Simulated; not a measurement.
Input file:

```yaml
crystal:
  lattice:
    - [3.1491151379, 1.8181424726, 2.7686599147]
    - [-3.1491151379, 1.8181424726, 2.7686599147]
    - [0.0, -3.6362849452, 2.7686599147]
  atoms:
    - { symbol: K, position: [-0.0089812062, -0.0089812062, -0.0089812062] }
    - { symbol: I, position: [0.5048088599, 0.5048088599, 0.5048088599] }
    - { symbol: O, position: [0.552848948, 0.1033744504, 0.552848948] }
    - { symbol: O, position: [0.552848948, 0.552848948, 0.1033744504] }
    - { symbol: O, position: [0.1033744504, 0.552848948, 0.552848948] }
basis:
  ecutwfc: 420
kpoints:
  mp_grid: { grid: [6, 6, 6] }
  band_path:
    path:
      - [[0.0, 0.0, 0.0], [0.5, 0.5, 0.5], [0.54584161, 0.45415839, 0.5]]
      - [[0.5, -0.45415839, 0.45415839], [0.5, 0.0, 0.0], [0.0, 0.0, 0.0], [0.47707919, -0.47707919, 0.0]]
      - [[0.52292081, 0.0, 0.47707919], [0.5, 0.0, 0.5], [0.0, 0.0, 0.0]]
    npoints: 14
hamiltonian:
  xc: pbe
scf:
  occupations: { method: gaussian, width: 0.02 }
  n_extra_bands: 12
output:
  forces: true
  stress: true
  eigenvalues: true
  populations: true
  dos: { projected: true, de: 0.02, nscf_kmesh: { grid: [9, 9, 9] } }
  bader: true
  write_density: true
  write_potential: true
  elf: true
  volumetric_format: npy
```

Launched with
```bash
dft run input.yaml --threads 1 --pin off --max-ram 2560MiB --backend cpu --events-out ev --progress --plain --runs-dir out
```

Method: DFT PBE, scalar-relativistic, plane waves, PAW.

Abridged output (iterations and final results):

```
SCF iter   1: F=—  HF=-10750.172854 eV  |F-HF|=—  |Δ(HF+E_count)|=         —  Δρ=2.55e-3  dr2=2.81e-3  ethr=1.77e-3  ⟨swp⟩=7.3  Hψ=6214  notcnv=0  defer=14
SCF iter   2: F=—  HF=-10750.173590 eV  |F-HF|=—  |Δ(HF+E_count)|=   7.36e-4  Δρ=1.32e-3  dr2=5.89e-4  ethr=6.39e-6  ⟨swp⟩=2.7  Hψ=2301  notcnv=0  defer=214
SCF iter   3: F=—  HF=-10750.174099 eV  |F-HF|=—  |Δ(HF+E_count)|=   5.09e-4  Δρ=3.83e-4  dr2=7.40e-5  ethr=1.34e-6  ⟨swp⟩=2.3  Hψ=1632  notcnv=0  defer=214
SCF iter   4: F=—  HF=-10750.174262 eV  |F-HF|=—  |Δ(HF+E_count)|=   1.63e-4  Δρ=1.31e-4  dr2=1.51e-5  ethr=1.68e-7  ⟨swp⟩=2.0  Hψ=1386  notcnv=0  defer=214
SCF iter   5: F=—  HF=-10750.174266 eV  |F-HF|=—  |Δ(HF+E_count)|=   4.02e-6  Δρ=5.63e-5  dr2=2.61e-6  ethr=3.42e-8  ⟨swp⟩=2.0  Hψ=1263  notcnv=0  defer=214
SCF iter   6: F=—  HF=-10750.174269 eV  |F-HF|=—  |Δ(HF+E_count)|=   2.31e-6  Δρ=1.74e-5  dr2=3.59e-7  ethr=5.94e-9  ⟨swp⟩=2.0  Hψ=1176  notcnv=0  defer=214
SCF iter   7: F=-10750.174269 eV  HF=-10750.174269 eV  |F-HF|=2.36e-8  |Δ(HF+E_count)|=   4.94e-7  Δρ=4.09e-6  dr2=1.94e-8  ethr=2.27e-10  ⟨swp⟩=15.1  Hψ=8706  notcnv=0
SCF 1 converged in 7 iterations: F = -10750.174269 eV  dr2 = 1.94e-8
SCF converged after 7 iterations
Free energy (F): -10750.174269 eV
Harris-Foulkes:  -10750.174269 eV  (|F-HF|=2.36e-8)
Internal energy: -10750.174269 eV  (E = F + TS)
E sigma→0 (E₀):  -10750.174269 eV
Fermi energy:    5.897129 eV
--- Per-component energies (eV) ---
  E_band       = -572.452644
  E_kinetic    = 968.053810
  E_local      = -4063.564299  (includes V_loc(G=0)·N_el)
  E_nonlocal   = 65.021178
  E_hartree    = 1791.287216
  E_xc         = -484.734763
  E_vxc        = -576.020253  (∫ρ·V_xc dr)
  E_paw        = -6070.001754  (= ΣΔE_a)
  E_vpaw       = -548.525080  (= ΣTr[D̂ρ^β])
  E_aug_tail   = 0.007314  (compensation charges beyond the density's cutoff)
  E_ewald      = -2956.242971
  E_smearing   =  0.000000  (= −TS)
--- Forces (eV/Å), atoms counted from 1 ---
  atom   1  K      0.00000000     0.00000000     0.00042010
  atom   2  I      0.00000000     0.00000000    -0.00052730
  atom   3  O      0.00048164    -0.00027808     0.00002624
  atom   4  O      0.00000000     0.00055615     0.00002624
  atom   5  O     -0.00048164    -0.00027808     0.00002624
--- Stress (GPa, compression-positive) ---
        0.005920       0.000000       0.000000
        0.000000       0.005920       0.000000
        0.000000       0.000000       0.048698
  P = ⅓ Tr σ = 0.0202 GPa (0.202 kbar)
--- Band table (eV; the first three rows and the last of 32) ---
  k-point 0: bands = ["-42.4567", "-42.4567", "-42.3514", "-42.3514", "-42.3061", "-23.6512", "-15.3835", "-12.5237", "-12.5237", "-7.1425", "-7.1194", "-7.1194", "-5.0765", "-1.3922", "-1.3922", "-1.1803", "2.8926", "2.8926", "3.1673", "3.2010", "3.2010", "3.4844", "9.3917", "10.9548", "10.9548", "11.4227", "12.2111", "12.2111", "13.6699", "13.6699", "13.8269", "15.8866", "16.1403", "16.1403"]
  k-point 1: bands = ["-42.4567", "-42.4566", "-42.3514", "-42.3514", "-42.3062", "-23.6505", "-15.3500", "-12.5766", "-12.5217", "-7.1454", "-7.1202", "-7.1194", "-5.2923", "-1.4527", "-1.3664", "-0.6244", "2.8259", "2.8309", "3.0165", "3.1888", "3.3348", "3.4614", "9.5755", "10.4970", "10.8463", "11.4120", "12.3224", "12.4349", "13.4147", "13.9642", "14.2131", "15.3078", "15.9947", "16.3793"]
  k-point 2: bands = ["-42.4567", "-42.4565", "-42.3514", "-42.3513", "-42.3062", "-23.6490", "-15.2790", "-12.6869", "-12.5177", "-7.1539", "-7.1219", "-7.1203", "-5.6304", "-1.4176", "-1.3129", "0.2649", "2.6756", "2.7143", "3.0209", "3.1661", "3.3981", "3.4061", "9.1461", "10.3894", "10.6731", "11.5191", "12.5945", "12.6194", "13.5308", "14.2826", "14.4455", "14.9376", "15.8711", "16.0000"]
  k-point 31: bands = ["-42.4564", "-42.4564", "-42.3512", "-42.3512", "-42.3063", "-23.6437", "-14.9516", "-12.7765", "-12.7765", "-7.3805", "-7.1694", "-7.1694", "-7.0103", "0.4810", "0.4810", "0.5195", "2.1328", "2.1328", "3.5661", "3.5661", "3.8809", "4.5999", "7.1945", "7.1945", "8.2905", "12.2379", "13.8174", "13.8789", "13.8789", "14.8493", "14.8493", "15.2979", "15.2979", "15.6845"]
--- Löwdin populations: 5 sites ---
  site symbol q [e]
     0      K      8.2226
     1      I     14.6391
     2      O      6.9090
     3      O      6.9090
     4      O      6.9090
  spilling = 0.009352 (of n_electrons = 44.000000)
--- Bader charges: 5 sites ---
  site symbol charge [e]  shift [e]
     0      K      0.8808     0.0000
     1      I      2.5017     0.0145
     2      O     -1.1275     0.0048
     3      O     -1.1275     0.0048
     4      O     -1.1275     0.0048
  estimated error of the sums over rays = 4.0e-4 e
```

Self-consistency was reached.

Time: 67 s on 1 thread of Arm Neoverse V2 (shared host), peak memory 0.44 GiB.